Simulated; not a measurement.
Input, command and steps of a relaxation.

```yaml
crystal:
  lattice:
    - [2.4725198186, 0.0, 0.0]
    - [0.0, 2.4725198186, 0.0]
    - [0.0, 0.0, 7.0709913565]
  atoms:
    - { symbol: Fe, position: [0.0, 0.0, 0.0], spin: 2.82 }
    - { symbol: Co, position: [0.5, 0.5, 0.7425435991], spin: 1.86 }
    - { symbol: Co, position: [0.0, 0.0, 0.5], spin: 1.92 }
    - { symbol: Co, position: [0.5, 0.5, 0.2574564009], spin: 1.86 }
basis:
  ecutwfc: 420
kpoints:
  mp_grid: { grid: [16, 16, 6] }
hamiltonian:
  xc: pbe
scf:
  occupations: { method: gaussian, width: 0.1 }
output:
  forces: true
  stress: true
  eigenvalues: true
  populations: true
magnetization:
  spin_polarized: true
relax:
  adjacent_minimum: "off"
  f_tol: 0.01
  max_steps: 30
  cell: { stress_tol: 0.1, fix: [volume] }
```

```bash
dft run input.yaml --threads 1 --pin off --max-ram 2560MiB --backend cpu --events-out ev --progress --plain --runs-dir out
```

Theory: DFT PBE, scalar-relativistic, plane waves, PAW.

The volume is held at 0.97 times that of the relaxed cell.

Of 4 frames 3 are shown, positions in Å and forces in eV/Å; the SCF threshold varies from step to step. Steps run on the plane waves of an earlier cell, with a Pulay correction in the pressure. The basis is chosen afresh for the last frame, the zero of the energies, and at times for earlier ones too; energy and pressure step there, also at an unchanged geometry.

```xyz
4
Lattice="2.4725 0.0000 0.0000 0.0000 2.4725 0.0000 0.0000 0.0000 7.0710" Properties=species:S:1:pos:R:3:forces:R:3 pbc="T T T" step=1 free_energy_over_end_meV_per_atom=0.07 pressure_GPa=6.55
Fe    0.0000    0.0000    0.0000    0.0000    0.0000    0.0000
Co    1.2363    1.2363    5.2505    0.0000    0.0000    0.0562
Co    0.0000    0.0000    3.5355    0.0000    0.0000    0.0000
Co    1.2363    1.2363    1.8205    0.0000    0.0000   -0.0562
4
Lattice="2.4726 0.0000 0.0000 0.0000 2.4726 0.0000 0.0000 0.0000 7.0706" Properties=species:S:1:pos:R:3:forces:R:3 pbc="T T T" step=2 free_energy_over_end_meV_per_atom=0.03 pressure_GPa=6.52
Fe    0.0000    0.0000    0.0000    0.0000    0.0000    0.0000
Co    1.2363    1.2363    5.2522    0.0000    0.0000    0.0345
Co    0.0000    0.0000    3.5353    0.0000    0.0000    0.0000
Co    1.2363    1.2363    1.8184    0.0000    0.0000   -0.0345
4
Lattice="2.4727 0.0000 0.0000 0.0000 2.4727 0.0000 0.0000 0.0000 7.0697" Properties=species:S:1:pos:R:3:forces:R:3 pbc="T T T" step=4 free_energy_over_end_meV_per_atom=0.00 pressure_GPa=6.48
Fe    0.0000    0.0000    0.0000    0.0000    0.0000    0.0000
Co    1.2364    1.2364    5.2548    0.0000    0.0000    0.0003
Co    0.0000    0.0000    3.5349    0.0000    0.0000    0.0000
Co    1.2364    1.2364    1.8150    0.0000    0.0000   -0.0003
```

The run took 2.8 min on 1 thread of AMD EPYC 7R43 64-Core Processor (Zen 3) (shared host), peak memory 0.83 GiB.

Only parallel moments were tried here.